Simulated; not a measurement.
Geometry optimisation: input, command and trajectory.

```yaml
crystal:
  lattice:
    - [4.684032439, -1.7090080916, -0.0081154543]
    - [4.684032439, 1.7090080916, -0.0081154543]
    - [-3.8485302667, 0.0, 6.8312335181]
  atoms:
    - { symbol: Nb, position: [0.8242051148, 0.8611017501, 0.3033411359] }
    - { symbol: Nb, position: [0.1388982499, 0.1757948852, 0.6966588641] }
    - { symbol: As, position: [0.1226989318, 0.1589228201, 0.0286449176] }
    - { symbol: As, position: [0.8410771799, 0.8773010682, 0.9713550824] }
    - { symbol: As, position: [0.5764276698, 0.613307146, 0.3951064122] }
    - { symbol: As, position: [0.386692854, 0.4235723302, 0.6048935878] }
basis:
  ecutwfc: 500
kpoints:
  mp_grid: { grid: [12, 12, 6] }
hamiltonian:
  xc: r2scan
scf:
  occupations: { method: gaussian, width: 0.1 }
output:
  forces: true
  stress: true
  eigenvalues: true
  write_density: true
  write_potential: true
  elf: true
  volumetric_format: npy
relax:
  adjacent_minimum: "off"
  f_tol: 0.005
  max_steps: 80
  cell: { stress_tol: 0.05 }
```

```bash
dft run input.yaml --threads 1 --pin off --max-ram 2560MiB --backend cpu --events-out ev --progress --plain --runs-dir out
```

These are results of DFT r2SCAN, scalar-relativistic, plane waves, PAW, not measurements.

Of 5 frames 4 are shown, positions in Å and forces in eV/Å; the SCF threshold varies from step to step. Steps run on the plane waves of an earlier cell, with a Pulay correction in the pressure. The basis is chosen afresh for the last frame, the zero of the energies, and at times for earlier ones too; energy and pressure step there, also at an unchanged geometry. The mark taken_back stands on steps that the optimiser undid.

```xyz
6
Lattice="4.6840 -1.7090 -0.0081 4.6840 1.7090 -0.0081 -3.8485 0.0000 6.8312" Properties=species:S:1:pos:R:3:forces:R:3 pbc="T T T" step=1 free_energy_over_end_meV_per_atom=0.03 pressure_GPa=0.10
Nb    6.7266    0.0631    2.0585   -0.0001   -0.0054    0.0263
Nb   -1.2071    0.0631    4.7565    0.0001   -0.0054   -0.0263
As    1.2089    0.0619    0.1934   -0.0345    0.0055   -0.0080
As    4.3106    0.0619    6.6216    0.0345    0.0055    0.0080
As    4.0522    0.0630    2.6894    0.0081   -0.0001   -0.0088
As    1.4674    0.0630    4.1256   -0.0081   -0.0001    0.0088
6
Lattice="4.6944 -1.7046 -0.0022 4.6944 1.7046 -0.0022 -3.8484 0.0000 6.8295" Properties=species:S:1:pos:R:3:forces:R:3 pbc="T T T" step=2 free_energy_over_end_meV_per_atom=0.15 pressure_GPa=-0.09 taken_back
Nb    6.7444    0.0622    2.0712   -0.0068    0.0036   -0.0543
Nb   -1.2040    0.0622    4.7540    0.0068    0.0036    0.0543
As    1.2081    0.0631    0.1944    0.0380   -0.0040    0.0141
As    4.3324    0.0631    6.6308   -0.0380   -0.0040   -0.0141
As    4.0668    0.0622    2.6901   -0.0291    0.0004    0.0314
As    1.4737    0.0622    4.1351    0.0291    0.0004   -0.0314
6
Lattice="4.6874 -1.7080 -0.0061 4.6874 1.7080 -0.0061 -3.8483 0.0000 6.8319" Properties=species:S:1:pos:R:3:forces:R:3 pbc="T T T" step=3 free_energy_over_end_meV_per_atom=0.00 pressure_GPa=-0.02
Nb    6.7323    0.0627    2.0631    0.0008   -0.0012    0.0006
Nb   -1.2058    0.0627    4.7567   -0.0008   -0.0012   -0.0006
As    1.2084    0.0625    0.1939   -0.0071    0.0011   -0.0009
As    4.3180    0.0625    6.6259    0.0071    0.0011    0.0009
As    4.0566    0.0627    2.6907   -0.0011    0.0001    0.0015
As    1.4699    0.0627    4.1290    0.0011    0.0001   -0.0015
6
Lattice="4.6873 -1.7080 -0.0062 4.6873 1.7080 -0.0062 -3.8484 0.0000 6.8316" Properties=species:S:1:pos:R:3:forces:R:3 pbc="T T T" step=5 free_energy_over_end_meV_per_atom=0.00 pressure_GPa=0.00
Nb    6.7321    0.0627    2.0629    0.0000   -0.0006   -0.0012
Nb   -1.2058    0.0627    4.7564    0.0000   -0.0006    0.0012
As    1.2082    0.0626    0.1938   -0.0045    0.0005   -0.0003
As    4.3180    0.0626    6.6255    0.0045    0.0005    0.0003
As    4.0564    0.0626    2.6906   -0.0003    0.0001    0.0006
As    1.4698    0.0626    4.1287    0.0003    0.0001   -0.0006
```

It took 10 min on 1 thread of Intel(R) Xeon(R) 6975P-C (Granite Rapids), with other jobs on the host, peak memory 1.6 GiB.